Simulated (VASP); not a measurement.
The system is LaBi.

```
La Bi
1.0
     0.00000    3.28250    3.28250
     3.28250    0.00000    3.28250
     3.28250    3.28250    0.00000
La Bi
1 1
Direct
  0.00000 0.00000 0.00000
  0.50000 0.50000 0.50000
```

- Program: VASP 6.6.1
- Task: relaxation of cell and atoms
- Functional: LDA
- Potentials or basis: VASP PAW LDA potentials, release 64 (La, Bi_d)
- Cutoff: 600 eV
- k mesh: 10 × 10 × 10
- Occupations: methfessel-paxton, width 0.1 eV
- Spin: no spin polarisation

At the start: pressure -1.5 GPa; volume 35.37 Å³/atom.

Problem. Where does the relaxation end?

Solution. Over 3 steps the energy falls by 4.6 meV/atom and the volume is 34.40 Å³/atom (-2.7 %); space group Fm-3m (No. 225, to 0.05 Å).

Step by step:
| step | energy change (eV) | largest force (eV/Å) | pressure (GPa) | volume (Å³) |
| --- | --- | --- | --- | --- |
| 1 | 0.0000 | 0.0000 | -1.50 | 70.74 |
| 2 | -0.0042 | 0.0000 | 1.20 | 67.41 |
| 3 | -0.0093 | 0.0000 | -0.03 | 68.79 |

Final structure:
```
La Bi
1.0
     0.00000    3.25215    3.25215
     3.25215    0.00000    3.25215
     3.25215    3.25215    0.00000
La Bi
1 1
Direct
  0.00000 0.00000 0.00000
  0.50000 0.50000 0.50000
```

The LDA cell relaxation behind this (2 atoms in its input) took 1.7 min on one MPI rank of Intel Xeon 6975P-C (Granite Rapids). The command was `mpirun -np 1 vasp_std > vasp.out`. The host was shared, so the time is rough.
